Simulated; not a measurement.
**AlRh: the effect of functional**

The system is AlRh.

```
Rh Al
1.0
     2.93708    0.00000    0.00000
     0.00000    2.93708    0.00000
     0.00000    0.00000    2.93708
Rh Al
1 1
Direct
  0.50000 0.50000 0.50000
  0.00000 0.00000 0.00000
```

The cell comes from a database or a generator and needn't be the stable form of this composition.

The cell isn't the ideal one: volume scaled by 0.96.

Alike in all runs:

```yaml
Program: an electronic-structure code
Task: single point
Potentials_or_basis: built-in PAW
k_mesh: 9 × 9 × 9
Occupations: fermi-dirac, width 0.05 eV
Spin: no spin polarisation
```

| functional | cutoff | pressure (GPa) |
| --- | --- | --- |
| LDA | 420 eV (not typed: the program's choice for these potentials) | 2.6 |
| PBEsol | 420 eV (not typed: the program's choice for these potentials) | ? |
| r2SCAN | 500 eV (not typed: the program's choice for these potentials) | 9.6 |

Task: What does the run with functional PBEsol give?

Result: Pressure 8.1 GPa.

Caveats: the PAW data sets come from PBE, with cores solved anew for the run's functional, which leaves a small shift of forces and pressure.

Wall times with 2 atoms in the input: LDA single point, 1.1 s; PBEsol single point, 1.3 s; r2SCAN single point, 2.4 s. They ran on one thread of Intel Xeon at 2.3 GHz. The times give a sense of scale, and aren't a controlled comparison. The hosts were shared with other jobs. The program was a development build.
